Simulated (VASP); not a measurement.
Crystal: InGaAs2.

```
In As Ga
1.0
     4.22500    0.00000    0.00000
     0.00000    4.22500    0.00000
     0.00000    0.00000    5.96215
In As Ga
1 2 1
Direct
  0.00000 0.00000 0.50000
  0.00000 0.50000 0.23153
  0.50000 0.00000 0.76848
  0.50000 0.50000 0.00000
```

The cell comes from a database or a generator and needn't be the stable form of this composition.

```yaml
Program: VASP 6.6.1
Task: single point
Functional: PBE
Potentials_or_basis: VASP PAW PBE potentials, release 64 (In_d, As, Ga_d)
Cutoff: 520 eV
k_mesh: 6 × 6 × 5
Occupations: fermi-dirac, width 0.05 eV
Spin: no spin polarisation
```

On this cell: pressure 0.1 GPa; largest force 0.052 eV/Å; band gap on the k mesh none (metal or under the smearing width).

The same run follows on a disturbed copy (atoms moved at random, drawn with an rms of 0.05 Å):

```
In As Ga
1.0
     4.22500    0.00000    0.00000
     0.00000    4.22500    0.00000
     0.00000    0.00000    5.96215
In As Ga
1 2 1
Direct
  0.00126 0.00859 0.49885
  0.01113 0.50855 0.22726
  0.50470 0.99809 0.76395
  0.50285 0.48518 0.99242
```

Q: What does the disturbed cell give?

A: The energy (extrapolated to zero smearing) moves by +5.2 meV/atom; pressure 0.1 GPa; largest force 0.497 eV/Å; band gap on the k mesh none (metal or under the smearing width).

Forces in eV/Å, atoms in the order of the input:
```
In   0.122  0.041 -0.225
As  -0.247 -0.102 -0.060
As  -0.091 -0.313  0.039
Ga   0.217  0.374  0.246
```

Stress tensor (GPa, compression positive):
```
 0.07 -0.02 -0.43
-0.02  0.02  0.40
-0.43  0.40  0.32
```

Cost: of two timed runs behind this (PBE single point; inputs of 4 atoms), the shorter needed 31 s of wall time and the longer 88 s, on one MPI rank of Intel Xeon 6975P-C (Granite Rapids). Launch command: `mpirun -np 1 vasp_std > vasp.out`. The hosts were shared with other jobs.
